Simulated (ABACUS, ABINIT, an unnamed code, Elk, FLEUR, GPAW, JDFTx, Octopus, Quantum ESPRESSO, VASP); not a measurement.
## MgSe: 11 runs at one level of theory

```
Se Mg
1.0
     0.00000    2.72550    2.72550
     2.72550    0.00000    2.72550
     2.72550    2.72550    0.00000
Se Mg
1 1
Direct
  0.50000 0.50000 0.50000
  0.00000 0.00000 0.00000
```

Alike in all runs: task single point; functional PBE; k mesh 8 × 8 × 8; occupations fermi-dirac, width 0.05 eV; no spin polarisation; no spin-orbit coupling. Pressure is positive in compression and, in plane waves, holds the error of the finite cutoff, which the unnamed code's Pulay term estimates and takes out.

```tsv
program and potentials	plane-wave cutoff (eV)	notes	band gap (eV)	pressure (GPa)
Elk, all-electron APW+lo, large basis	-	-	1.82	-
VASP, PBE PAW files Mg, Se, 520 eV	520	4 valence electrons an atom on average	1.80	1.91
unnamed code, all-electron LAPW, scalar-relativistic	-	-	1.82	2.03
Quantum ESPRESSO, SSSP 1.3 efficiency PBE	748	4 valence electrons an atom on average	1.79	1.85
GPAW, GPAW PAW data sets (gpaw-data 1.2.1)	800	8 valence electrons an atom on average	1.82	1.99
JDFTx, PseudoDojo-SR-PBE-0.5-standard	1170	13 valence electrons an atom on average	1.82	2.10
unnamed code, unnamed-code PAW (earlier soft set)	420	13 valence electrons an atom on average	1.82	2.03
ABACUS, PseudoDojo NC SR 0.4.1 PBE standard, plane waves	1184	13 valence electrons an atom on average	?	?
ABINIT, JTH PAW PBE v2.0	517	8 valence electrons an atom on average	1.80	1.88
Octopus, pseudodojo_pbe (PseudoDojo 0.5, PBE)	-	13 valence electrons an atom on average	1.81	-
FLEUR, all-electron, FLAPW	-	-	1.82	-
```

**Question.** Estimate from the other rows what the run with ABACUS, PseudoDojo NC SR 0.4.1 PBE standard, plane waves gave.

**Answer.** Band gap 1.82 eV; pressure 2.11 GPa. The other rows, which needn't bracket it: band gap 1.79 to 1.82; pressure 1.85 to 2.10.

Run times: 11 timed runs behind this (inputs of 2 atoms), on various AMD EPYC, Arm Neoverse and Intel Xeon processors. Of these: PBE single point in the unnamed code (2 runs), 1.6 to 5.8 s each on one thread. Each time covers all that its run computed. The hosts were shared, and the unnamed code was a development build. Quantum ESPRESSO was version 7.5.
